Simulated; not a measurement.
## Gradients around a point defect in CdS with arsenic replacing S

Defect: arsenic replacing S, cell charge -1, 54 atoms; a supercell of CdS (zinc blende type, F-43m) built from a structure deposited in the COD, with all atoms left at the host's positions.

```cif
data_Cd27AsS26
_symmetry_space_group_name_H-M 'F-43m'
_symmetry_Int_Tables_number 216
_cell_length_a 17.4990
_cell_length_b 17.4990
_cell_length_c 17.4990
_cell_angle_alpha 90.000
_cell_angle_beta 90.000
_cell_angle_gamma 90.000
loop_
_atom_site_label
_atom_site_type_symbol
_atom_site_symmetry_multiplicity
_atom_site_Wyckoff_symbol
_atom_site_fract_x
_atom_site_fract_y
_atom_site_fract_z
Cd1 Cd 16 e 0.4167 0.0833 0.4167
Cd3 Cd 24 g 0.7500 0.0833 0.7500
Cd5 Cd 48 h 0.7500 0.9167 0.5833
Cd14 Cd 4 d 0.7500 0.7500 0.7500
Cd18 Cd 16 e 0.0833 0.5833 0.9167
As As 4 a 0.5000 0.0000 0.5000
S29 S 48 h 0.6667 0.0000 0.6667
S32 S 16 e 0.8333 0.8333 0.6667
S36 S 16 e 0.1667 0.6667 0.8333
S42 S 24 f 0.0000 0.6667 0.0000
```

One atom of each set is listed; the run and its k-mesh use a cell of 54 atoms with edges of 12.37, 12.37, 12.37 Å.

All values are calculated (DFT, PBE, plane waves and PAW, scalar-relativistic, 420 eV cutoff, Γ-centred 2×2×2 k-points, Fermi–Dirac smearing 0.01 eV, cell charge -1), not measured.

Conventions: |V_zz| ≥ |V_yy| ≥ |V_xx|, η = (V_xx − V_yy)/V_zz, C_Q = eQV_zz/h.

Moments used: Q(75As) = 311.0 mb; Q(33S) = -69.40 mb. A dash for C_Q marks nuclei without such a moment.

(1) What gradients do the nuclei at and around the defect feel?

## Answers

(1) The run is not spin-polarised.

```
site  atoms alike  distance (Å)  V_zz (10²¹ V/m²)     η  C_Q (MHz)
  As            1          0.00              0.00     –          0
 Cd1            4          2.53             -6.89  0.00          –
 S29           12          4.12             -1.67  0.09       2.81
 Cd5           12          4.84             -0.56  0.85          –
 S42            6          5.83              0.18  0.25     -0.309
 Cd3            6          6.36              0.85  0.13          –
 S32            4          7.14              0.35  0.00     -0.590
Cd14            1          7.58              0.00     –          –
```

The nearest sites are listed, then the nearest (where missing) and the farthest of each element: 8 of 10 sites, with |V_zz| up to 0.42 on the others.

In the pure host every site is cubic and has no gradient, so all of these come from the defect and its images.

The impurity has 4 Cd at 2.53 Å.

The defect repeats with the cell of 54 atoms, so it feels its images. Cd3, S32 and Cd14 lie about as near to a second image as to the first, so V_zz and η there (zeros too) aren't those beside a lone defect. A uniform background compensates the cell's charge. Without spin–orbit coupling (the program notes it for Cd) the gradients can shift by some per cent, and by up to a factor of two as the program warns. With a gap of 0.5 eV on this mesh, small gradients can still move by 0.1 × 10²¹ V/m² or more as the k-mesh gets denser. The neighbours have not yet relaxed around the defect (largest force 0.30 eV/Å), and relaxing can change the values around it severalfold.

Hardware: 4 threads of Arm Neoverse V2 (aarch64; 8 cores open to the job, memory cap 8.0 GiB, no GPU), a shared host with a load of 0.8 a core. Wall time 72 s, CPU time 4.7 min, peak memory 6.8 GiB.
